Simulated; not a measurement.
Runs of the program on SnS. Symmetry: Fm-3m, No. 225, cubic system. The conventional cell has a = 5.800 Å, b = 5.800 Å, c = 5.800 Å, α = 90.00°, β = 90.00°, γ = 90.00°. Around Sn (site symmetry m-3m) lie 6 S at 2.90 Å. S (site symmetry m-3m) has 6 Sn at 2.90 Å as nearest neighbours. Measurements of this composition are mostly on another form, of space group No. 62.

| task | level | potentials or basis | spin | cell | k mesh | cutoff (eV) | smearing | basis error allowed | mesh quality | gap on the mesh (eV) | pressure (GPa) | relaxed volume (Å³/atom) |
| --- | --- | --- | --- | --- | --- | --- | --- | --- | --- | --- | --- | --- |
| single point | revPBE+D3(BJ) | all-electron LAPW, relativistic spinors | SOC, no magnetisation | as given | 6 × 6 × 6 | 181 | tetrahedron | 0.001 eV/atom | not flagged | 0.64 | -2.1 | - |
| relaxation of cell and atoms | LDA | all-electron LAPW, scalar-relativistic | off | relaxed | 8 × 8 × 8 | - | fermi-dirac 0.05 eV | 0.001 eV/atom | not flagged | 0.72 | 0.0 | (b) |
| single point | LDA | all-electron LAPW, scalar-relativistic | off | as given | 8 × 8 × 8 | 182 | fermi-dirac 0.02 eV | 0.001 eV/atom | not flagged | 0.66 | (a) | - |
| single point | PBEsol0 | all-electron PAW datasets made for the crystal | off | as given | 4 × 4 × 4 | 290 | fermi-dirac 0.02 eV | - | coarse | 1.03 | -3.7 | - |
| relaxation of cell and atoms | revPBE+D3(BJ) | all-electron LAPW, scalar-relativistic | off | relaxed | 8 × 8 × 8 | - | fermi-dirac 0.05 eV | 0.001 eV/atom | not flagged | 0.66 | 0.0 | (c) |

**Question.** Fill in the values left out.

**Answer.** (a) -3.4; (b) 23.03; (c) 23.68.

Caveats: some runs use coarse meshes; spin-orbit coupling is left out, which moves the levels of the heavy elements (some runs); with tetrahedron occupations forces and stress needn't match the slope of the energy (some runs).

A k mesh can miss the band edges, and rows without SOC leave out spin-orbit coupling on Sn.

The runs don't all hold the same shells in valence.

Runs at the PBE level aren't shown here.

Wall times with 2 atoms in the input: LDA single point, 4.1 s; revPBE+D3(BJ) cell relaxation, 14 s; LDA cell relaxation, 18 s; revPBE+D3(BJ) single point with spin-orbit coupling, 21 s; PBEsol0 single point, 22 s. They ran on one thread of Arm Neoverse V1 or Arm Neoverse V2. Launch command: `dft run input.yaml --threads 1 --pin off --max-ram 3072MiB --backend cpu --events-out ev --progress --plain --runs-dir out`. Each time covers all that its run computed. The hosts were shared, and the program was a development build.
